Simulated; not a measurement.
The system is NiPt.

```
Pt Ni
1.0
     2.70994    0.00000    0.00000
     0.00000    2.70994    0.00000
     0.00000    0.00000    3.57832
Pt Ni
1 1
Cartesian
  0.0000 0.0000 0.0000
  1.3550 1.3550 1.7892
```

The cell comes from a database or a generator and needn't be the stable form of this composition.

Base run:

| Quantity | Value |
| --- | --- |
| Program | unnamed code |
| Functional | PBE |
| Potentials or basis | built-in PAW |
| Cutoff | 420 eV (not typed: the program's choice for these potentials) |
| k mesh | 8 × 8 × 6 |
| Occupations | fermi-dirac, width 0.05 eV |
| Spin | collinear spin, ferromagnetic start |
| Starting moments | [0.0, 1.0] μB |
| Fixed moment | 1 μB |

Its results: pressure 4.6 GPa; site moments Pt +0.32; Ni +0.71 μB.

Question: The run is repeated on the same cell with these changes: fixed moment from 1 μB to 2 μB; moments at the start from [0.0, 1.0] to [0.0, 2.0]. What comes out?

Answer: Pressure 8.8 GPa; site moments Pt +0.69; Ni +1.25 μB.

Caveats: the total moment is fixed, so each spin has its own Fermi level; the thresholds are loose for stress.

Timing: of two timed runs behind this (PBE single point; inputs of 2 atoms), the shorter took 2.7 s of wall time and the longer 3.3 s, on 2 threads of Intel Xeon Platinum 8259CL (Skylake/Cascade Lake). The hosts were shared, so the times are rough. The program was a development build.
